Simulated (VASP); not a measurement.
# InAs (P6_3mc) in VASP: settings compared

One crystal, InAs, is run at these levels: vdW-DF2, optB86b-vdW, vdW-DF, optPBE-vdW, PBE; tasks: relaxation of cell and atoms, single point.

Everything below comes from runs of VASP 6.6.1. Logs are shortened: lines on timing, memory, paths and dates and some standing lists are left out, and cuts for length are marked.

**1. The structure**

Symmetry: P6_3mc, No. 186, hexagonal system. The conventional cell has a = 4.311 Å, b = 4.311 Å, c = 7.089 Å, α = 90.00°, β = 90.00°, γ = 120.00°. In (site symmetry 3m) has 4 As at 2.64 to 2.65 Å as nearest neighbours. As (site symmetry 3m) is surrounded by 4 In at 2.64 to 2.65 Å.

Measurements of this composition are mostly on another form, of space group No. 216.

**2. Relaxation of cell and atoms, vdW-DF2**

File INCAR:

```
PREC     = Accurate       # precision mode
ENCUT    = 600            # plane-wave cutoff, eV
EDIFF    = 1E-7           # SCF threshold, eV
ISMEAR   = -1             # smearing method
SIGMA    = 0.05           # smearing width, eV
LREAL    = False          # projectors in reciprocal space
LASPH    = True           # aspherical terms in the spheres
NELM     = 100            # most SCF steps
ALGO     = Normal         # electronic algorithm
ISIF     = 3              # what is computed and relaxed
LWAVE    = False          # write WAVECAR
LCHARG   = False          # write CHGCAR
GGA      = ML             # functional
LUSE_VDW = True         
AGGAC    = 0.0          
ZAB_VDW  = -1.8867      
IBRION   = 2              # ionic algorithm
NSW      = 40             # ionic steps
EDIFFG   = -0.01          # ionic threshold
```

File KPOINTS:

```
regular mesh
0
Gamma
  7 7 4
```

File POSCAR:

```
InAs
1.0
    4.3113997005      0.0000000000      0.0000000000
   -2.1556998503      3.7337816665      0.0000000000
    0.0000000000      0.0000000000      7.0887855800
In As
2 2
Direct
    0.3333333333      0.6666666667      0.0005881400
    0.6666666667      0.3333333333      0.5005881400
    0.3333333333      0.6666666667      0.3749118600
    0.6666666667      0.3333333333      0.8749118600
```

Potentials or basis: VASP PAW PBE potentials, release 64 (In_d, As).

Run with:

```
> cat potpaw_PBE.64/In_d/POTCAR potpaw_PBE.64/As/POTCAR > POTCAR
> mpirun -np 1 vasp_std > vasp.out
```

OUTCAR:

```text
PREC = Accurate
   ENCUT = 600
   EDIFF = 1E-7
   ISMEAR = -1
   LREAL = False
   LASPH = True
   NELM = 100
   ISIF = 3
   GGA = ML
   IBRION = 2
   NSW = 40
   EDIFFG = -0.01

 ion  position               nearest neighbor table
   1  0.333  0.667  0.001-   4 2.64   4 2.64   4 2.64   3 2.65
   2  0.667  0.333  0.501-   3 2.64   3 2.64   3 2.64   4 2.65
   3  0.333  0.667  0.375-   2 2.64   2 2.64   2 2.64   1 2.65
   4  0.667  0.333  0.875-   1 2.64   1 2.64   1 2.64   2 2.65

  LATTYP: Found a hexagonal cell.
 ALAT       =     4.3113997005
 C/A-ratio  =     1.6441958697

  Lattice vectors:

 A1 = (   4.3113997005,   0.0000000000,   0.0000000000)
 A2 = (  -2.1556998503,   3.7337816665,   0.0000000000)
 A3 = (   0.0000000000,   0.0000000000,   7.0887855800)

Analysis of symmetry for initial positions (statically):
=====================================================================
 Subroutine PRICEL returns:
 Original cell was already a primitive cell.

 Routine SETGRP: Setting up the symmetry group for a
 hexagonal supercell.

 Subroutine GETGRP returns: Found 12 space group operations
 (whereof  6 operations were pure point group operations)
 out of a pool of 24 trial point group operations.

The static configuration has the point symmetry C_3v.
 The point group associated with its full space group is C_6v.

Analysis of symmetry for dynamics (positions and initial velocities):
=====================================================================
 Subroutine PRICEL returns:
 Original cell was already a primitive cell.

 Routine SETGRP: Setting up the symmetry group for a
 hexagonal supercell.

 Subroutine GETGRP returns: Found 12 space group operations
 (whereof  6 operations were pure point group operations)
 out of a pool of 24 trial point group operations.

The dynamic configuration has the point symmetry C_3v.
 The point group associated with its full space group is C_6v.

 Subroutine INISYM returns: Found 12 space group operations
 (whereof  6 operations are pure point group operations),
 and found     1 'primitive' translations

----------------------------------------------------------------------------------------

                                     Primitive cell

  volume of cell :     114.1140

  direct lattice vectors                    reciprocal lattice vectors
     4.311399700  0.000000000  0.000000000     0.231943236  0.133912490  0.000000000
    -2.155699850  3.733781667  0.000000000     0.000000000  0.267824980  0.000000000
     0.000000000  0.000000000  7.088785580     0.000000000  0.000000000  0.141067887

  length of vectors
     4.311399700  4.311399701  7.088785580     0.267824980  0.267824980  0.141067887

  position of ions in fractional coordinates (direct lattice)
     0.333333333  0.666666667  0.000588140
     0.666666667  0.333333333  0.500588140
     0.333333333  0.666666667  0.374911860
     0.666666667  0.333333333  0.874911860

  ion indices of the primitive-cell ions
   primitive index   ion index
                 1           1
                 2           2
                 3           3
                 4           4

----------------------------------------------------------------------------------------

 KPOINTS: regular mesh

Automatic generation of k-mesh.
 Grid dimensions read from file:
 generate k-points for:    7    7    4

 Generating k-lattice:

  Cartesian coordinates                     Fractional coordinates (reciprocal lattice)
     0.033134748  0.019130356  0.000000000     0.142857143 -0.000000000  0.000000000
     0.000000000  0.038260711  0.000000000     0.000000000  0.142857143  0.000000000
     0.000000000  0.000000000  0.035266972     0.000000000  0.000000000  0.250000000

  Length of vectors
     0.038260711  0.038260711  0.035266972

  Shift w.r.t. Gamma in fractional coordinates (k-lattice)
     0.000000000  0.000000000  0.000000000

 Subroutine IBZKPT returns following result:
 ===========================================

 Found     24 irreducible k-points:

 Following reciprocal coordinates:
            Coordinates               Weight
  0.000000  0.000000  0.000000      1.000000
  0.142857 -0.000000  0.000000      6.000000
  0.285714 -0.000000  0.000000      6.000000
  0.428571  0.000000  0.000000      6.000000
  0.142857  0.142857  0.000000      6.000000
  0.285714  0.142857  0.000000     12.000000
[... 16 lines left out ...]
  0.428571  0.142857  0.500000      6.000000
  0.285714  0.285714  0.500000      6.000000
   k-points           NKPTS =     24   k-points in BZ     NKDIM =     24   number of bands    NBANDS=     22
   number of dos      NEDOS =    301   number of ions     NIONS =      4
   total plane-waves  NPLWV =  77760
   dimension x,y,z NGX =    36 NGY =   36 NGZ =   60
   dimension x,y,z NGXF=    72 NGYF=   72 NGZF=  120
   ions per type =               2   2
   NGX,Y,Z   is equivalent  to a cutoff of  13.88, 13.88, 14.07 a.u.
   NGXF,Y,Z  is equivalent  to a cutoff of  27.76, 27.76, 28.14 a.u.
 SYSTEM =  unknown system
   PREC   = accura    normal or accurate (medium, high low for compatibility)
   ISTART =      0    job   : 0-new  1-cont  2-samecut
   ICHARG =      2    charge: 1-file 2-atom 10-const
   ISPIN  =      1    spin polarized calculation?
   LNONCOLLINEAR =      F non collinear calculations
   LSORBIT =      F    spin-orbit coupling
   LASPH  =      T    aspherical Exc in radial PAW
   ENCUT  =  600.0 eV  44.10 Ry    6.64 a.u.   8.61  8.61 14.16*2*pi/ulx,y,z
   NELM   =    100;   NELMIN=  2; NELMDL= -5     # of ELM steps
   EDIFF  = 0.1E-06   stopping-criterion for ELM
   LREAL  =      F    real-space projection
   EDIFFG = -.1E-01   stopping-criterion for IOM
   NSW    =     40    number of steps for IOM
   IBRION =      2    ionic relax: 0-MD 1-quasi-New 2-CG
   NFREE  =      1    steps in history (QN), initial steepest desc. (CG)
   ISIF   =      3    stress and relaxation
   ISYM   =      2    0-nonsym 1-usesym 2-fastsym
   POTIM  = 0.5000    time-step for ionic-motion
   TEBEG  =    0.0;   TEEND  =   0.0 temperature during run
   PSTRESS=    0.0 pullay stress
   NELECT =      36.0000    total number of electrons
   NUPDOWN=      -1.0000    fix difference up-down
   EMIN   =  10.00;   EMAX   =-10.00  energy-range for DOS
   EFERMI =   0.00;   METHOD = LEGACY
   ISMEAR =    -1;   SIGMA  =   0.05  broadening in eV -4-tet -1-fermi 0-gaus
   EFERMI_NEDOS =   21; number of points for ismear=-14 and -15
   IALGO  =     38    algorithm
   IMIX   =      4    mixing-type and parameters
     AMIX     =   0.40;   BMIX     =  1.00
     AMIX_MAG =   1.60;   BMIX_MAG =  1.00
  volume/ion in A,a.u.               =      28.53       192.52
  Fermi-wavevector in a.u.,A,eV,Ry     =   1.114455  2.106015 16.898580  1.242011
  Thomas-Fermi vector in A             =   2.251050
   LORBIT       =      0    0 simple, 1 ext, 2 COOP (PROOUT), +10 PAW based schemes
   GGA     = ML    functional components
   LHFCALC =     F    Hartree Fock is set to
   AEXX    =    0.0000 exact exchange contribution
   IVDW_NL    =     1    kernel type
   BPARAM     = 6.3000
   IVDW    =     0    specifies the selected vdW correction
   LEPSILON=     F    determine dielectric tensor
   LRPA    =     F    only Hartree local field effects (RPA)
 conjugate gradient relaxation of ions
 non-spin polarized calculation
  energy-cutoff  :      600.00
  volume of cell :      114.11
 maximum number of plane-waves:      3841
 NGX is ok and might be reduce to    36
   NGX = 17   NGY = 17   NGZ = 29

--------------------------------------- Ionic step        1  -------------------------------------------

 number of electron      35.9999994 magnetization

 Free energy of the ion-electron system (eV)
  ---------------------------------------------------
  ext. energy  EPLUGINS =         0.00000000
  ---------------------------------------------------
  free energy    TOTEN  =        -4.36850417 eV

  energy without entropy =       -4.36729884  energy(sigma->0) =       -4.36790151

------------------------ aborting loop because EDIFF is reached ----------------------------------------

  FORCE on cell =-STRESS in cart. coord.  units (eV):
  Direction    XX          YY          ZZ          XY          YZ          ZX
  --------------------------------------------------------------------------------------
  -------------------------------------------------------------------------------------
  Total        4.6170541      4.6170541      4.7558158     -0.0000000     -0.0000000      0.0000000
  in kB       64.8241003     64.8241003     66.7723353     -0.0000000     -0.0000000      0.0000000
  external PRESSURE =      65.4735120 kB  Pullay stress =       0.0000000 kB

 VOLUME and BASIS-vectors are now :
 -----------------------------------------------------------------------------
  energy-cutoff  :      600.00
  volume of cell :      114.11
      direct lattice vectors                 reciprocal lattice vectors
     4.311399700  0.000000000  0.000000000     0.231943236  0.133912490  0.000000000
    -2.155699850  3.733781667  0.000000000     0.000000000  0.267824980  0.000000000
     0.000000000  0.000000000  7.088785580     0.000000000  0.000000000  0.141067887
[... 130 lines left out ...]
  FREE ENERGIE OF THE ION-ELECTRON SYSTEM (eV)
  ---------------------------------------------------
  free  energy   TOTEN  =        -4.6510603700 eV

  energy  without entropy=       -4.6496466517  energy(sigma->0) =       -4.65035351

Total vdW correction in eV:      6.7677847

--------------------------------------- Ionic step        5  -------------------------------------------

 number of electron      35.9999997 magnetization

 Free energy of the ion-electron system (eV)
  ---------------------------------------------------
  ext. energy  EPLUGINS =         0.00000000
  ---------------------------------------------------
  free energy    TOTEN  =        -4.65111834 eV

  energy without entropy =       -4.64970814  energy(sigma->0) =       -4.65041324

 E-fermi :   3.1570     XC(G=0):  -8.3492

 val. band max:        3.1254934770   @ k =   0.0000   0.0000   0.0000
 cond. band min:       3.4570885408   @ k =   0.0000   0.0000   0.0000
 fundamental gap:      0.3315950639
 Fermi energy:         3.1569717819

 k-point     1 :       0.0000    0.0000    0.0000
  band No.  band energies     occupation
      1     -11.2538      2.00000
      2     -11.1935      2.00000
      3     -11.1899      2.00000
      4     -11.1899      2.00000
      5     -11.1789      2.00000
      6     -11.1789      2.00000
[... 14 lines left out ...]
     21       6.7405      0.00000
     22       6.7405      0.00000
[... 595 lines left out ...]
 POSITION                                       TOTAL-FORCE (eV/Angst)
 -----------------------------------------------------------------------------------
     -0.00000      2.59659      0.00563        -0.000000     -0.000000      0.003183
      2.24872      1.29830      3.71062        -0.000000     -0.000000      0.003183
     -0.00000      2.59659      2.77682         0.000000      0.000000     -0.003183
      2.24872      1.29830      6.48182         0.000000      0.000000     -0.003183
 -----------------------------------------------------------------------------------
    total drift:                               -0.000000      0.000000     -0.001023

  FREE ENERGIE OF THE ION-ELECTRON SYSTEM (eV)
  ---------------------------------------------------
  free  energy   TOTEN  =        -4.6511183408 eV

  energy  without entropy=       -4.6497081368  energy(sigma->0) =       -4.65041324

Total vdW correction in eV:      6.7651477

 reached required accuracy - stopping structural energy minimisation
```

It took 10 min on 1 thread of Intel Xeon Platinum 8488C (Sapphire Rapids), shared host; peak memory 0.69 GiB.

What came out:

```
Free energy                            : -4.6511 eV
Relaxed volume                         : 32.45 Å³/atom
Relaxed cell                           : a = 4.497 Å, b = 4.497 Å, c = 7.410 Å, α = 90.00°, β = 90.00°, γ = 120.00°
Space group after relaxing (to 0.05 Å) : P6_3mc (No. 186)
Energy gained by relaxing              : 70.7 meV/atom
Ionic steps                            : 5
Pressure after relaxing                : 0.0 GPa
Largest force after relaxing           : 0.003 eV/Å
Band gap on the k mesh                 : none (metal or under the smearing width)
```

Forces in eV/Å, atoms in the order of the input:
```
In   0.000  0.000  0.003
In   0.000  0.000  0.003
As   0.000  0.000 -0.003
As   0.000  0.000 -0.003
```

Step by step:
```
step  energy change (eV)  largest force (eV/Å)  pressure (GPa)  volume (Å³)
   1              0.0000                0.0351            6.55       114.11
   2             -0.2644                0.0117           -1.20       134.47
   3             -0.2826                0.0025            0.04       129.67
   4             -0.2826                0.0032           -0.05       130.00
   5             -0.2826                0.0032            0.00       129.80
```

Final structure:
```
CELL_PARAMETERS angstrom
4.49743 0.00000 0.00000
-2.24872 3.89489 0.00000
0.00000 0.00000 7.40999
ATOMIC_POSITIONS crystal
In 0.33333 0.66667 0.00076
In 0.66667 0.33333 0.50076
As 0.33333 0.66667 0.37474
As 0.66667 0.33333 0.87474
```

Caveat: the PAW data sets were made with another functional, which shifts forces and pressure a little; this crystal is a semiconductor, whose small gap the functional closes, so the metal is an error of the method.

[end of part 1 of 2]
